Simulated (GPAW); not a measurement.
MgS (Niningerite) in GPAW: the effect of target pressure

The system is MgS (Niningerite).

```
CELL_PARAMETERS angstrom
0.00000 2.60165 2.60165
2.60165 0.00000 2.60165
2.60165 2.60165 0.00000
ATOMIC_POSITIONS crystal
S 0.50000 0.50000 0.50000
Mg 0.00000 0.00000 0.00000
```

Alike in all runs:

```yaml
Program: GPAW 26.7.0
Task: relaxation of cell and atoms
Functional: PBEsol
Potentials_or_basis: PAW data sets generated in the run's folder for this functional
Cutoff: 800 eV
Basis: pw
k_mesh: 9 × 9 × 9
Occupations: fermi-dirac, width 0.05 eV
Spin: no spin polarisation
```

Each run relaxes the cell or the atoms first.

```tsv
target pressure	target pressure	relaxed volume (Å³/atom)	gap on the mesh (eV)
0 GPa	-	?	?
2 GPa	2 GPa	16.97	2.92
5 GPa	5 GPa	16.45	2.98
10 GPa	10 GPa	15.71	3.07
20 GPa	20 GPa	14.58	3.21
30 GPa	30 GPa	13.75	3.31
```

Task: What does the run with target pressure 0 GPa give?

Result: Relaxed volume 17.40 Å³/atom; gap on the mesh 2.87 eV.

Worked out: In Murnaghan's law V^(-B') rises as a straight line in P. The other rows fit best with B' = 3.5, V0 = 17.37 Å³/atom and B0 = 83 GPa, which gives 17.37 Å³/atom at 0 GPa, against the run's 17.40. A parabola through the other rows of the gap on the mesh, of slope 0.0212 eV per GPa there, extrapolates to 2.88 eV, against the run's 2.87.

Caveats: the real-space grid changes only in steps as the cell moves; an odd mesh through Γ misses points on the zone boundary, where band edges often lie; the volume moved by over 15 % at a fixed basis, so the end points are rough (some runs).

Runs at the PBE level aren't shown here.

Timing: 6 timed runs behind this (PBEsol cell relaxation; inputs of 2 atoms) took 39 to 68 s of wall time each (median 56 s), on one thread of Arm Neoverse V2. The hosts were shared with other jobs.
